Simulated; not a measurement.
Runs of the program on PbO (Litharge). It takes space group P4/nmm (No. 129, tetragonal). The conventional cell has a = 3.990 Å, b = 3.990 Å, c = 5.010 Å, α = 90.00°, β = 90.00°, γ = 90.00°. Pb (site symmetry 4mm) has 4 O at 2.33 Å as nearest neighbours. O (site symmetry -4m2) has 4 Pb at 2.33 Å as nearest neighbours.

```csv
level,share of exact exchange,gap on the mesh (eV),pressure (GPa),largest force (eV/Å)
r2SCAN0,0.25,2.71,-2.7,0.85
r2SCAN0 form with a typed share of exact exchange,0,1.46,(b),(a)
r2SCAN0 form with a typed share of exact exchange,0.1,1.95,-1.3,0.59
r2SCAN0 form with a typed share of exact exchange,0.35,3.23,(c),1.02
r2SCAN0 form with a typed share of exact exchange,0.15,2.20,-1.8,0.68
```

Alike in all rows: task single point; potentials or basis built-in PAW; no spin polarisation; cell as given; k mesh 4 × 4 × 3; cutoff (eV) 500; smearing fermi-dirac 0.05 eV.

Fill in the values left out.

(a) 0.40; (b) -0.3; (c) -3.6.

Caveats: odd divisions of the mesh miss points on the zone boundary, where band edges often lie, so the gap on the mesh can be too wide; spin-orbit coupling is left out, which as a rule narrows the gap of such compounds by several tenths of an eV; the PAW data sets come from PBE, with cores solved anew for the run's functional, which leaves a small shift of forces and pressure; the thresholds are loose for stress (some runs); forces of over 1 eV/Å show positions far from the minimum, so gaps and moduli don't describe the material at rest (some runs).

A k mesh can miss the band edges, and the runs leave out spin-orbit coupling on Pb.

Time and hardware: 5 timed runs behind this (inputs of 4 atoms) needed 4.5 to 62 s of wall time each (median 53 s), on 2 threads of AMD EPYC 7R43 (Zen 3). Of these: r2SCAN0 single point, 53 s. Launch command: `dft run input.yaml --threads 2 --pin off --max-ram 5632MiB --backend cpu --events-out ev --progress --plain --runs-dir out`. The hosts were shared with other jobs. The program was a development build.
